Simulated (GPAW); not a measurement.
The system is PbO (Litharge).

```
CELL_PARAMETERS angstrom
3.99000 0.00000 0.00000
0.00000 3.99000 0.00000
0.00000 0.00000 5.01000
ATOMIC_POSITIONS crystal
Pb 0.50000 0.00000 0.76000
Pb 0.00000 0.50000 0.24000
O 0.50000 0.50000 0.00000
O 0.00000 0.00000 0.00000
```

Program: GPAW 26.7.0. Alike in all runs: no spin polarisation; cell as given; smearing fermi-dirac 0.05 eV.

Task: Order these runs on this cell by their pressure, lowest first.
A. level PBE; potentials or basis GPAW PAW data sets (gpaw-data 1.2.1), pw; k mesh 5 × 5 × 4; cutoff (eV) 650; maxiter 120; convergence default
B. level LDA; potentials or basis the program's PAW data sets (release 1.2.1) made for this functional, pw; k mesh 6 × 6 × 5; cutoff (eV) 600; maxiter 120; convergence default
C. level LDA; potentials or basis PAW data sets generated in the run's folder for this functional, pw; k mesh 4 × 4 × 4; cutoff (eV) 800; maxiter 150; band path GXMGZRAZ,XR,MA; band points 80

Result: B (-6.6 GPa), C (-4.3 GPa), A (1.2 GPa).

Caveats: the cutoff is short for stress and forces, so pressures can be off by a GPa or more (some runs).

Wall times with 4 atoms in the input: LDA single point, 27 s on one thread of Intel Xeon 6975P-C (Granite Rapids); PBE single point, 85 s on one thread of Intel Xeon at 2.5 GHz (Skylake/Cascade Lake); LDA band structure, 3.4 min on one thread of Intel Xeon Platinum 8488C (Sapphire Rapids). This isn't a like-for-like benchmark. The hosts were shared with other jobs.
